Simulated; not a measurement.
Sensitivity of the gradients in LaF3 to the input

Cell: a COD entry, atoms as given.

Space group P6_322 (No. 182); a = 7.1760, c = 7.3440 Å, γ = 120.00°.

```
site  Wyckoff  site symmetry       x       y       z
  La       6g            .2.  0.3333  0.3333  0.0000
  F7      12i              1  0.3800  0.0460  0.1600
 F19       4f            3..  0.3333  0.6667  0.0833
 F23       2b            3.2  0.0000  0.0000  0.2500
```

One atom of each set is listed.

Reference run. Method: Kohn–Sham DFT, PBE, plane waves and PAW, scalar-relativistic, 420 eV cutoff, Γ-centred 4×4×3 k-points, Fermi–Dirac smearing 0.02 eV.

(1) The input is changed as follows: `hamiltonian.xc`: pbe → pbesol; `scf.occupations.method`: fermi_dirac → gaussian; `scf.occupations.width`: 0.02 → 0.15. What happens to V_zz (10²¹ V/m²) and η?

Results:

(1) 

```csv
site,V_zz reference,η reference,V_zz changed,η changed
La,-13.45,0.57,-13.24,0.56
F7,-2.47,0.72,-2.45,0.72
F19,-3.83,0.00,-3.82,0.00
F23,5.83,0.00,5.79,0.00
```

The largest change of V_zz is on La, from -13.45 to -13.24. In per cent, |V_zz| changes by -1 on La, -1 to 0 on F (all sites that start above 0.5). The gap of 4.9 eV is far wider than the smearing, so the levels stay full or empty whatever the smearing's form; with a small gap this would fail. Its pressure is -6 GPa, against -1 GPa in the reference run. SCF iterations: 7 and 9.

On the reference run: The largest force is 0.8 eV/Å, so the atoms aren't at the calculated equilibrium and relaxing them would move these values. Without spin–orbit coupling (the program notes it for La) the gradients can shift by some per cent, and by up to a factor of two, as the program warns.

Cost: of two timed runs behind this (inputs of 24 atoms), the shorter needed 38 s of wall time and the longer 42 s, on one thread of Intel Xeon Platinum 8488C (Sapphire Rapids). Launch command: `dft run input.yaml --threads 1 --pin off --max-ram 3072MiB --backend cpu --events-out ev --progress --plain --runs-dir out`. The hosts were shared, so the times are rough. The program was a development build.
